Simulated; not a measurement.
# Ca2CuBr2O2 (I4/mmm): a series of runs

The runs below take Ca2CuBr2O2 through band structure, ladder of functionals, density of states, with r2SCAN, BLYP, PBE+D4+U.

Program: an electronic-structure code. These are calculated values, not measurements. Logs are shortened: lines on timing, memory, paths and dates and some standing lists are left out, and cuts for length are marked.

### 1 The crystal as given

Symmetry: I4/mmm, No. 139, tetragonal system. Conventional cell: a = 3.875 Å, b = 3.875 Å, c = 17.264 Å, α = 90.00°, β = 90.00°, γ = 90.00°. Around Br (site symmetry 4mm) lie 1 Cu at 2.95 Å and 4 Ca at 3.07 Å. Around Cu (site symmetry 4/mmm) lie 4 O at 1.94 Å. Around Ca (site symmetry 4mm) lie 4 O at 2.49 Å. O (site symmetry mmm) has 2 Cu at 1.94 Å as nearest neighbours.

### 2 Band structure, r2SCAN

input.yaml reads:

```yaml
crystal:
  lattice:
    - [-1.9375, 1.9375, 8.631995]
    - [1.9375, -1.9375, 8.631995]
    - [1.9375, 1.9375, -8.631995]
  atoms:
    - { symbol: Br, position: [0.8293, 0.8293, 0.0] }
    - { symbol: Br, position: [0.1707, 0.1707, 0.0] }
    - { symbol: Cu, position: [0.0, 0.0, 0.0] }
    - { symbol: Ca, position: [0.5903, 0.5903, 0.0] }
    - { symbol: Ca, position: [0.4097, 0.4097, 0.0] }
    - { symbol: O, position: [0.0, 0.5, 0.5] }
    - { symbol: O, position: [0.5, 0.0, 0.5] }
hamiltonian:
  xc: r2scan
  pseudopotentials: { kind: nc, source: spms }
kpoints:
  mp_grid: { grid: [10, 10, 10] }
  band_path:
    path:
      - [[0.0, 0.0, 0.0], [0.0, 0.0, 0.5], [-0.0251901681, 0.0251901681, 0.5], [-0.2625950841, 0.2625950841, 0.2625950841], [0.0, 0.0, 0.0], [0.5, 0.5, -0.5], [0.2625950841, 0.7374049159, -0.2625950841], [0.0, 0.5, 0.0], [0.25, 0.25, 0.25], [0.5, 0.5, -0.0251901681], [0.5, 0.5, -0.5]]
      - [[0.0, 0.0, 0.5], [0.25, 0.25, 0.25]]
    npoints: 10
scf:
  occupations: { method: methfessel_paxton, width: 0.15 }
  n_extra_bands: 17
  mixing: { preconditioner: kerker_dos }
output:
  forces: true
  stress: true
  eigenvalues: true
  fatbands: false
  write_density: true
  write_potential: true
  elf: true
  volumetric_format: npy
```

Potentials or basis: SPMS NC.

The run is started by

```
$ dft run input.yaml --threads 4 --pin off --max-ram 10240MiB --backend cpu --events-out ev --progress --plain --runs-dir out
```

The log of the run:

```text
Warning: hamiltonian.xc reads the kinetic-energy density τ on the library's norm-conserving files, and those of Br, Cu, Ca, O were made for PBE. This build holds files of Br, Cu, Ca, O that were made for r²SCAN, which a deck under this functional can read where it names no table (hamiltonian.pseudopotentials.accuracy or source), types no xc_functional and has no exact exchange, max_exx_coeff or level of output.embedding that keeps them out. To compare such runs, type hamiltonian.pseudopotentials: {kind: paw, frozen_core: stored} on both or, where PAW refuses one, {kind: nc, accuracy: standard}
Warning: RAYON_NUM_THREADS=4 ignored (pool sized by the plan → 4); use --threads N
basis.fft_grid_basis auto: the FFT boxes are laid along the combinations [[1, -1, 0], [0, 1, 0], [1, 0, 1]] of the cell's own vectors, 5.480, 9.056 and 3.875 Å long. The dense box has 60×96×45 points. Along the cell's own vectors, as sized, it would have 96×96×96, 3.41 times as many. Of the 16 symmetry operations that the crystal satisfies within crystal.symmetry.tolerance (time reversal apart; of a slab, those that keep its plane) the dense box along the cell's own vectors carries 16, and the one as laid loses 14 of those. basis.fft_grid_basis: typed keeps the cell's own vectors: state it where this run's energies or levels are differenced outside the engine with another run's, or held beside a run that keeps those vectors. Those combinations have planes normal to reciprocal vector 3, as the cell's own vectors have. Each planar average written beside output.write_density, output.write_potential has a row for each plane of the box: 45. The volumetric files lie along those combinations, not along the cell's own vectors: a cube or XSF file states them, and fields.json those of NumPy files.
scf.n_extra_bands = 17 over 33 filled bands (N_el = 65.0): the run solves 50 bands
Engine: dft, x86_64-unknown-linux-gnu
Pseudopotentials: kind: nc
Pseudopotential: Br, nc, valence charge 7, recommended cutoff 380.959407443832 eV (normal), Br.nc.paw
Pseudopotential: Cu, nc, valence charge 19, recommended cutoff 952.3985186095799 eV (normal), Cu.nc.paw
Pseudopotential: Ca, nc, valence charge 10, recommended cutoff 435.382179935808 eV (normal), Ca.nc.paw
Pseudopotential: O, nc, valence charge 6, recommended cutoff 1034.032677347544 eV (normal), O.nc.paw
Functional definition: r2SCAN
  parameter k0 = 0.174
  parameter k1 = 0.065
  parameter a1 = 4.9479
  exchange = r2scan_x(k0 = k0, k1 = k1, a1 = a1)
  correlation = r2scan_c
Crystal: 7 atoms, lattice volume = 129.615 Å³
Basis set: ecut = 1034.032677347544 eV, 9829 PW (Γ), FFT grids on a1−a2, a2, a1+a3, exchange–correlation on 240×384×180 points (64 copies of the dense FFT grid, shifted against one another)
Bands: 50, of which v1, the nominal top of the filled ones, is band 33 counted from 1 (32 counted from 0)
Symmetry: 16 space group operations
Space group: I4/mmm (ITA 139), of the structure as read, at distance tolerance 5.1e-5 Å
k-points: 102 of 1000
Non-local potential: Br, projectors of the file, l = 0: 2, l = 1: 2, l = 2: 2
Non-local potential: Cu, projectors of the file, l = 0: 2, l = 1: 2, l = 2: 2
Non-local potential: Ca, projectors of the file, l = 0: 2, l = 1: 2, l = 2: 2
Non-local potential: O, projectors of the file, l = 0: 2, l = 1: 2, l = 2: 1
Initial density: superposition of atomic densities (chi_scale 0.1, normalization cell, long waves kept (reshape's long-wave potential 0.13 eV rms))
Initial wavefunctions: pseudopotential atomic-orbital guess
Functional: x = r2scan, c = r2scan; τ floored in thin density (d = 2e-4 eV/Å³)
SCF iter   1: F=—  HF=-8906.596855 eV  |F-HF|=—  |Δ(HF+E_count)|=         —  Δρ=6.95e-2  dr2=9.45e0  dr2_τ=2.34e0  ethr=3.10e-3  ⟨swp⟩=10.4  Hψ=30625  notcnv=0  defer=82
SCF iter   2: F=—  HF=-8904.190530 eV  |F-HF|=—  |Δ(HF+E_count)|=    2.41e0  S|Δr|=    0.00e0  Δρ=2.91e-2  dr2=1.75e0  dr2_τ=4.39e-1  ethr=3.10e-3  ⟨swp⟩=3.0  Hψ=10288  notcnv=0  defer=1028
SCF iter   3: F=—  HF=-8903.768602 eV  |F-HF|=—  |Δ(HF+E_count)|=   4.22e-1  S|Δr|=    0.00e0  Δρ=1.64e-2  dr2=3.67e-1  dr2_τ=5.62e-1  ethr=2.69e-3  ⟨swp⟩=3.4  Hψ=7661  notcnv=0  defer=1023
SCF iter   4: F=—  HF=-8903.712559 eV  |F-HF|=—  |Δ(HF+E_count)|=   5.60e-2  S|Δr|=    0.00e0  Δρ=7.45e-3  dr2=1.13e-1  dr2_τ=2.83e-1  ethr=5.65e-4  ⟨swp⟩=2.5  Hψ=8647  notcnv=0  defer=1002
SCF iter   5: F=—  HF=-8903.693500 eV  |F-HF|=—  |Δ(HF+E_count)|=   1.91e-2  S|Δr|=    0.00e0  Δρ=3.32e-3  dr2=1.96e-2  dr2_τ=1.03e-1  ethr=1.74e-4  ⟨swp⟩=2.0  Hψ=5913  notcnv=0  defer=1002
SCF iter   6: F=—  HF=-8903.690932 eV  |F-HF|=—  |Δ(HF+E_count)|=   2.57e-3  S|Δr|=    0.00e0  Δρ=1.46e-3  dr2=1.81e-3  dr2_τ=9.48e-3  ethr=3.01e-5  ⟨swp⟩=2.2  Hψ=8121  notcnv=0  defer=1025
SCF iter   7: F=—  HF=-8903.690933 eV  |F-HF|=—  |Δ(HF+E_count)|=   9.17e-7  S|Δr|=    0.00e0  Δρ=3.32e-4  dr2=1.07e-4  dr2_τ=3.83e-5  ethr=2.79e-6  ⟨swp⟩=2.3  Hψ=6243  notcnv=0  defer=1025
SCF iter   8: F=—  HF=-8903.690948 eV  |F-HF|=—  |Δ(HF+E_count)|=   1.52e-5  S|Δr|=    0.00e0  Δρ=4.20e-5  dr2=1.19e-6  dr2_τ=1.70e-6  ethr=1.65e-7  ⟨swp⟩=2.2  Hψ=7011  notcnv=0  defer=1025
SCF iter   9: F=—  HF=-8903.690888 eV  |F-HF|=—  |Δ(HF+E_count)|=   6.06e-5  S|Δr|=    0.00e0  Δρ=7.54e-6  dr2=5.71e-8  dr2_τ=1.11e-7  ethr=1.54e-10  ⟨swp⟩=16.9  Hψ=46262  notcnv=0
SCF iter  10: F=-8903.690888 eV  HF=-8903.690888 eV  |F-HF|=5.15e-10  |Δ(HF+E_count)|=   4.89e-9  S|Δr|=    0.00e0  Δρ=1.81e-6  dr2=2.97e-9  dr2_τ=3.09e-9  ethr=8.79e-11  ⟨swp⟩=8.6  Hψ=27052  notcnv=0
SCF 1 converged in 10 iterations: F = -8903.690888 eV  dr2 = 2.97e-9
NSCF: frozen V_eff on 112 k-points
SCF converged after 10 iterations
Stability not checked: this state was not tested for a lower state beside it, because cold or Methfessel-Paxton smearing, or corrected tetrahedra, fill the levels in a way that the test cannot read (fill_not_monotonic; see scf.lower_state_search)
Free energy (F): -8903.690888 eV
Harris-Foulkes:  -8903.690888 eV  (|F-HF|=5.15e-10)
Internal energy: -8903.688088 eV  (E = F + TS)
E sigma→0 (E₀):  -8903.690188 eV
Entropy (-TS):   -0.002800 eV (-0.400 meV/atom)
Fermi energy:    7.438349 eV
--- Per-component energies (eV) ---
  E_band       = -861.121287
  E_kinetic    = 3669.079283
  E_local      = -11241.115931  (includes V_loc(G=0)·N_el)
  E_nonlocal   = -1622.891884
  E_hartree    = 4944.681903
  E_xc         = -1569.915567
  E_vxc        = -1669.169580  (∫ρ·V_xc dr)
  E_vtau       = 113.612347  (kinetic-family band-sum trace: ∫τ·v_τ [+ j·A + Jᵃ·Aᵃ] dr)
  E_ewald      = -3083.525893
  E_smearing   = -0.002800  (= −TS)
  E_closure    = -0.000000  (closes the sum)
  Σ components = -8903.690888   (vs F -8903.690888, Δ=0.00e0)
--- Forces (eV/Å), atoms counted from 1 ---
  atom   1  Br     0.00000000     0.00000000    -0.03065053
  atom   2  Br     0.00000000    -0.00000000     0.03065053
  atom   3  Cu     0.00000000     0.00000000     0.00000000
  atom   4  Ca     0.00000000     0.00000000    -0.13599225
  atom   5  Ca    -0.00000000    -0.00000000     0.13599225
  atom   6  O      0.00000000     0.00000000     0.00000000
  atom   7  O     -0.00000000     0.00000000     0.00000000
  max |Σ_I F_I| component: 2.78e-17 eV/Å
--- Stress (GPa, compression-positive) ---
       -1.014398       0.000000      -0.000000
        0.000000      -1.014398       0.000000
       -0.000000      -0.000000       0.214972
  P = ⅓ Tr σ = -0.6046 GPa (-6.046 kbar)
--- Band table (eV; the first three rows and the last of 102) ---
  k-point 0: bands = ["-109.5191", "-64.9920", "-64.9920", "-64.4509", "-34.9243", "-34.8889", "-15.1569", "-14.6456", "-14.6456", "-14.5945", "-14.5945", "-14.5716", "-12.1442", "-11.4363", "-8.2198", "-7.9671", "2.4476", "2.4476", "2.6357", "3.0635", "4.4235", "4.6798", "4.6798", "4.7257", "5.0075", "5.0075", "5.2102", "5.2102", "5.4984", "5.4984", "5.6139", "5.6267", "5.7864", "10.8935", "11.2819", "11.6360", "12.0037", "12.2057", "13.0163", "13.1823", "13.4556", "13.8842", "13.8872", "13.8872", "14.5338", "14.5338", "16.4320", "17.2179", "17.3390", "17.7081"]
  k-point 1: bands = ["-109.5191", "-64.9920", "-64.9920", "-64.4509", "-34.9230", "-34.8879", "-15.1358", "-14.6724", "-14.6695", "-14.6067", "-14.6032", "-14.5679", "-12.0832", "-11.4419", "-8.1755", "-7.9391", "2.2238", "2.4326", "2.6379", "3.1452", "4.0386", "4.2024", "4.6620", "4.7387", "4.7576", "4.9526", "5.0560", "5.1600", "5.3795", "5.3900", "5.7265", "5.9452", "6.3547", "11.4193", "11.5955", "11.7699", "12.2320", "12.4373", "12.9633", "13.0587", "13.3279", "13.5193", "14.0369", "14.4316", "14.4471", "14.7746", "16.2558", "16.9308", "16.9460", "17.7629"]
  k-point 2: bands = ["-109.5191", "-64.9921", "-64.9921", "-64.4509", "-34.9197", "-34.8852", "-15.0820", "-14.7413", "-14.7233", "-14.6346", "-14.6260", "-14.5591", "-11.9250", "-11.4564", "-8.0613", "-7.8757", "1.6799", "2.3010", "2.6800", "3.0993", "3.4875", "3.5844", "4.3910", "4.3960", "4.5467", "4.5515", "4.8019", "4.9643", "5.6604", "5.8151", "5.9129", "6.1301", "7.3567", "11.8512", "12.3586", "12.4762", "12.5593", "12.8498", "12.9117", "12.9401", "13.3458", "13.5068", "14.1958", "14.3830", "14.9882", "15.2908", "16.0644", "16.3557", "16.7302", "17.8023"]
  k-point 101: bands = ["-109.5191", "-64.9920", "-64.9920", "-64.4509", "-34.9243", "-34.8889", "-15.1558", "-14.6457", "-14.6457", "-14.5945", "-14.5945", "-14.5734", "-12.1426", "-11.4363", "-8.2456", "-7.9410", "2.3028", "2.4477", "2.4477", "3.8775", "4.4244", "4.7159", "4.7159", "4.7203", "4.7257", "4.8962", "4.8962", "5.3786", "5.3786", "5.4059", "5.4059", "5.6139", "6.0853", "10.9712", "11.1479", "12.0139", "12.2307", "12.4352", "13.0282", "13.1689", "13.2005", "13.7048", "13.8511", "13.8511", "14.5786", "14.5786", "16.1644", "16.7099", "17.5390", "17.8804"]
```

Run time: 89 s. Hardware: 4 threads of Intel Xeon Platinum 8375C at 2.90GHz (Ice Lake), shared host; peak memory 3 GiB.

Results:

```
Free energy            : -8903.6909 eV
Pressure               : -0.6 GPa
Largest force          : 0.136 eV/Å
Band gap on the k mesh : none (metal or under the smearing width)
```

Forces in eV/Å, atoms in the order of the input:
```
Br   0.000  0.000 -0.031
Br   0.000  0.000  0.031
Cu   0.000  0.000  0.000
Ca   0.000  0.000 -0.136
Ca   0.000  0.000  0.136
O    0.000  0.000  0.000
O    0.000  0.000  0.000
```

Levels at the corners of the path, in eV from the Fermi level:
```csv
point,band 28,band 29,band 30,band 31,band 32,band 33,band 34,band 35,band 36,band 37
Γ,-2.23,-1.94,-1.94,-1.82,-1.81,-1.65,3.46,3.84,4.20,4.57
X,-1.51,-1.24,-1.00,-0.92,-0.92,2.19,4.25,4.67,5.54,5.94
Y,-1.52,-1.25,-1.00,-0.92,-0.92,2.17,4.25,4.66,5.55,5.94
S,-2.30,-2.02,-1.52,-1.24,-0.98,-0.21,3.88,4.93,4.94,5.42
Γ,-2.23,-1.94,-1.94,-1.82,-1.81,-1.65,3.46,3.84,4.20,4.57
Z,-2.06,-2.06,-2.03,-2.03,-1.82,-1.35,3.53,3.71,4.58,4.79
S1,-2.30,-2.02,-1.52,-1.24,-0.98,-0.21,3.88,4.93,4.94,5.42
N,-2.28,-2.03,-1.53,-1.24,-0.98,-0.21,3.91,4.82,5.07,5.37
P,-1.51,-1.24,-1.01,-0.92,-0.92,2.19,4.19,4.90,5.25,5.96
Y1,-1.52,-1.25,-1.00,-0.92,-0.92,2.17,4.25,4.66,5.55,5.94
Z,-2.06,-2.06,-2.03,-2.03,-1.82,-1.35,3.53,3.71,4.58,4.79
X,-1.51,-1.24,-1.00,-0.92,-0.92,2.19,4.25,4.67,5.54,5.94
P,-1.51,-1.24,-1.01,-0.92,-0.92,2.19,4.19,4.90,5.25,5.96
```

Caveat: the meta-GGA runs on potentials made for a GGA; the potentials were made for another functional, which shifts forces and pressure; an odd number of electrons without spin polarisation forces a metal; a magnetic or distorted state may lie lower; the run has no spin polarisation; semilocal functionals often make such compounds metallic where correlation or magnetic order opens a gap, which also shifts bond lengths.

### 3 Ladder of functionals, BLYP

input.yaml reads:

```yaml
crystal:
  lattice:
    - [-1.9375, 1.9375, 8.631995]
    - [1.9375, -1.9375, 8.631995]
    - [1.9375, 1.9375, -8.631995]
  atoms:
    - { symbol: Br, position: [0.8293, 0.8293, 0.0] }
    - { symbol: Br, position: [0.1707, 0.1707, 0.0] }
    - { symbol: Cu, position: [0.0, 0.0, 0.0] }
    - { symbol: Ca, position: [0.5903, 0.5903, 0.0] }
    - { symbol: Ca, position: [0.4097, 0.4097, 0.0] }
    - { symbol: O, position: [0.0, 0.5, 0.5] }
    - { symbol: O, position: [0.5, 0.0, 0.5] }
hamiltonian:
  xc: blyp
  pseudopotentials: { kind: paw, core: large }
kpoints:
  mp_grid: { grid: [10, 10, 10] }
scf:
  occupations: { method: tetrahedron }
output:
  forces: true
  stress: true
  xc_energy_on_converged_density: [lda, pbe, pbesol, rpbe, revpbe, r2scan]
  write_density: true
  write_potential: true
  elf: true
  volumetric_format: npy
```

Potentials or basis: built-in PAW.

The run is started by

```
$ dft run input.yaml --threads 4 --pin off --max-ram 10240MiB --backend cpu --events-out ev --progress --plain --runs-dir out
```

The log of the run:

```text
[... 106 lines left out ...]
  k-point 1: bands = ["-104.3991", "-62.0465", "-62.0465", "-61.5226", "-32.4824", "-32.4445", "-13.9262", "-13.5396", "-13.5392", "-13.4788", "-13.4756", "-13.4351", "-10.2050", "-9.4411", "-7.0930", "-6.8706", "2.8193", "3.0109", "3.2352", "3.7392", "4.5419", "4.6381", "5.2110", "5.2427", "5.3213", "5.4949", "5.5258", "5.7246", "5.7265", "5.8001", "6.2364", "6.2843", "6.7203", "11.4516", "11.5032", "11.6813", "12.1950", "12.3217", "12.6824", "12.7719"]
  k-point 2: bands = ["-104.3991", "-62.0466", "-62.0466", "-61.5226", "-32.4788", "-32.4415", "-13.8834", "-13.5943", "-13.5894", "-13.5067", "-13.4986", "-13.4265", "-10.0304", "-9.4716", "-6.9867", "-6.8106", "2.2891", "2.8584", "3.2713", "3.6399", "4.0351", "4.1156", "4.9629", "4.9901", "5.0994", "5.1461", "5.2751", "5.4932", "6.0164", "6.1621", "6.3416", "6.4730", "7.6820", "11.6941", "12.2095", "12.3788", "12.4288", "12.6790", "12.6960", "12.7427"]
  k-point 101: bands = ["-104.3991", "-62.0465", "-62.0465", "-61.5226", "-32.4838", "-32.4457", "-13.9418", "-13.5180", "-13.5180", "-13.4667", "-13.4667", "-13.4404", "-10.2696", "-9.4292", "-7.1651", "-6.8665", "2.9297", "3.0369", "3.0369", "4.4013", "4.9215", "5.0679", "5.2738", "5.2965", "5.2965", "5.3023", "5.3023", "5.8744", "5.8744", "5.9259", "5.9259", "5.9603", "6.4697", "10.9319", "11.1010", "12.0219", "12.3146", "12.3278", "12.7291", "12.8489"]
```

rho_z.tsv:

```text
# z_ang	rho[e/angstrom^3]
# format = dft-planar-average/11
# lattice	-1.937500000	1.937500000	8.631995000
# lattice	1.937500000	-1.937500000	8.631995000
# lattice	1.937500000	1.937500000	-8.631995000
# sites	7
# site	35	0.000000000	0.000000000	14.317026907
# site	35	0.000000000	0.000000000	2.946963093
# site	29	0.000000000	0.000000000	0.000000000
# site	20	0.000000000	0.000000000	10.190933297
# site	20	0.000000000	0.000000000	7.073056703
# site	8	1.937500000	0.000000000	0.000000000
# site	8	0.000000000	1.937500000	0.000000000
0.000000	1.094945e0
0.335424	1.039357e0
0.670848	8.992111e-1
1.006271	7.302190e-1
1.341695	5.761494e-1
1.677119	4.541382e-1
[... 19 lines left out ...]
8.385595	8.992111e-1
8.721019	1.039357e0
```

v_z.tsv:

```text
# z_ang	v_es[eV]	v_tot[eV]
# format = dft-planar-average/11
# xc	blyp
# density_cutoff_ev	1680
# datasets	Br=:simpson_from_first_knot:soft:shift=-416045	Cu=:simpson_from_first_knot:soft:shift=-770083	Ca=:simpson_from_first_knot:soft:shift=-264565	O=:simpson_from_first_knot:soft:shift=-70409
# lattice	-1.937500000	1.937500000	8.631995000
# lattice	1.937500000	-1.937500000	8.631995000
# lattice	1.937500000	1.937500000	-8.631995000
# sites	7
# site	35	0.000000000	0.000000000	14.317026907
# site	35	0.000000000	0.000000000	2.946963093
# site	29	0.000000000	0.000000000	0.000000000
# site	20	0.000000000	0.000000000	10.190933297
# site	20	0.000000000	0.000000000	7.073056703
# site	8	1.937500000	0.000000000	0.000000000
# site	8	0.000000000	1.937500000	0.000000000
0.000000	-4.482243e0	-1.595098e1
0.335424	-4.219687e0	-1.562081e1
0.670848	-3.439857e0	-1.459909e1
1.006271	-2.176964e0	-1.291591e1
1.341695	-4.998671e-1	-1.073694e1
1.677119	1.463675e0	-8.268888e0
[... 19 lines left out ...]
8.385595	-3.439857e0	-1.459909e1
8.721019	-4.219687e0	-1.562081e1
```

Run time: 12 s. Hardware: 4 threads of Intel Xeon Platinum 8375C at 2.90GHz (Ice Lake), shared host; peak memory 0.84 GiB.

Results:

```yaml
Free_energy: -17016.5998 eV
Pressure: 4.5 GPa
Largest_force: 0.259 eV/Å
Band_gap_on_the_k_mesh: none (metal or under the smearing width)
```

Forces on the atoms (eV/Å):
```
Br   0.000  0.000 -0.259
Br   0.000  0.000  0.259
Cu   0.000  0.000  0.000
Ca   0.000  0.000  0.041
Ca   0.000  0.000 -0.041
O    0.000  0.000  0.000
O    0.000  0.000  0.000
```

Stress tensor (GPa, compression positive):
```
4.40 0.00 0.00
0.00 4.40 0.00
0.00 0.00 4.79
```

Levels at points of the mesh, in eV from the Fermi level:
```tsv
k point	band 29	band 30	band 31	band 32	band 33	band 34	band 35	band 36	band 37	band 38
(0.00, 0.00, 0.00)	-1.85	-1.77	-1.77	-1.69	-1.62	3.19	3.40	3.70	4.20	4.32
(0.00, 0.00, -0.50)	-1.28	-1.02	-0.96	-0.96	2.04	3.84	4.23	5.07	5.27	5.32
(0.00, -0.50, 0.00)	-1.92	-1.53	-1.27	-1.03	-0.27	3.47	4.29	4.54	4.84	4.96
(-0.50, -0.50, -0.50)	-1.94	-1.88	-1.88	-1.85	-1.34	3.12	3.29	4.21	4.50	4.52
```

Caveat: an odd number of electrons without spin polarisation forces a metal; a magnetic or distorted state may lie lower; the run has no spin polarisation; semilocal functionals often make such compounds metallic where correlation or magnetic order opens a gap, which also shifts bond lengths; the PAW data sets come from PBE, with cores solved anew for the run's functional, which leaves a small shift of forces and pressure; with tetrahedron occupations forces and stress needn't match the slope of the energy.

(Part 1 of 2 ends here.)
